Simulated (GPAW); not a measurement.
TaRu, 2 atoms in the cell. The structure is tetragonal, space group P4/mmm (No. 123). The conventional cell has a = 3.053 Å, b = 3.053 Å, c = 3.389 Å, α = 90.00°, β = 90.00°, γ = 90.00°. Around Ta (site symmetry 4/mmm) lie 8 Ru at 2.74 Å and 4 Ta at 3.05 Å. Around Ru (site symmetry 4/mmm) lie 8 Ta at 2.74 Å and 4 Ru at 3.05 Å. 

* Program: GPAW 26.7.0
* Task: single point
* Functional: AM05
* Potentials or basis: PAW data sets generated in the run's folder for this functional
* Cutoff: 600 eV
* Basis: pw
* k mesh: 9 × 9 × 8
* Occupations: fermi-dirac, width 0.05 eV
* Spin: no spin polarisation
* Maxiter: 150

Potentials or basis: PAW data sets generated in the run's folder for this functional, pw.

Launch:

```sh
$ gpaw-setup -f AM05 Ru Ta
$ OMP_NUM_THREADS=1 python run.py
```

Hardware: 1 thread of Intel(R) Xeon(R) 6975P-C (Granite Rapids) (shared host).

**Question.** How long does it take, and how much memory?

**Answer.** Wall time 26 s on 1 thread of Intel(R) Xeon(R) 6975P-C (Granite Rapids), on a shared host, peak memory 0.19 GiB. Counts: scf iterations 10, plane waves 1067, bands 28, k points 75.
